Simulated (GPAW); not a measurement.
The system is CoPd3.

```
CELL_PARAMETERS angstrom
3.85037 0.00000 0.00000
0.00000 3.85037 0.00000
0.00000 0.00000 3.85037
ATOMIC_POSITIONS crystal
Pd 0.50000 0.50000 0.00000
Pd 0.50000 0.00000 0.50000
Pd 0.00000 0.50000 0.50000
Co 0.00000 0.00000 0.00000
```

The cell comes from a database or a generator and needn't be the stable form of this composition.

| Property | Result |
| --- | --- |
| Program | GPAW 26.7.0 |
| Task | relaxation of cell and atoms |
| Functional | PBEsol |
| Potentials or basis | PAW data sets generated in the run's folder for this functional |
| Cutoff | 600 eV |
| Basis | pw |
| k mesh | 5 × 5 × 5 |
| Occupations | fermi-dirac, width 0.05 eV |
| Spin | collinear spin, ferromagnetic start |
| Starting moments | [0.0, 0.0, 0.0, 2.0] μB |

At the start: pressure -7.0 GPa; volume 14.27 Å³/atom.

Q: Where does the relaxation end?

A: Over 4 steps the energy falls by 11.3 meV/atom and the volume is 13.74 Å³/atom (-3.7 %); space group Pm-3m (No. 221, to 0.05 Å); moment 3.00 μB per cell.

Step by step:
| step | energy change (eV) | largest force (eV/Å) | pressure (GPa) | volume (Å³) |
| --- | --- | --- | --- | --- |
| 1 | 0.0000 | 0.0000 | -6.98 | 57.08 |
| 2 | -0.0147 | 0.0000 | -5.86 | 56.70 |
| 3 | -0.0451 | 0.0000 | 0.41 | 54.85 |
| 4 | -0.0454 | 0.0000 | -0.02 | 54.97 |

Final structure:
```cif
data_structure
_symmetry_space_group_name_H-M 'P 1'
_symmetry_Int_Tables_number 1
_cell_length_a 3.8022
_cell_length_b 3.8022
_cell_length_c 3.8022
_cell_angle_alpha 90.000
_cell_angle_beta 90.000
_cell_angle_gamma 90.000
_cell_volume 54.97
loop_
_atom_site_label
_atom_site_type_symbol
_atom_site_fract_x
_atom_site_fract_y
_atom_site_fract_z
_atom_site_occupancy
Pd1 Pd 0.50000 0.50000 0.00000 1
Pd2 Pd 0.50000 0.00000 0.50000 1
Pd3 Pd 0.00000 0.50000 0.50000 1
Co1 Co 0.00000 0.00000 0.00000 1
```

Caveat: each step starts from the last one's moments, so a moment once lost doesn't come back; the real-space grid changes only in steps as the cell moves.

Timing: the PBEsol cell relaxation behind this (4 atoms in its input) took 97 s on one thread of AMD EPYC 9R45 (Zen 5). The host was shared with other jobs.
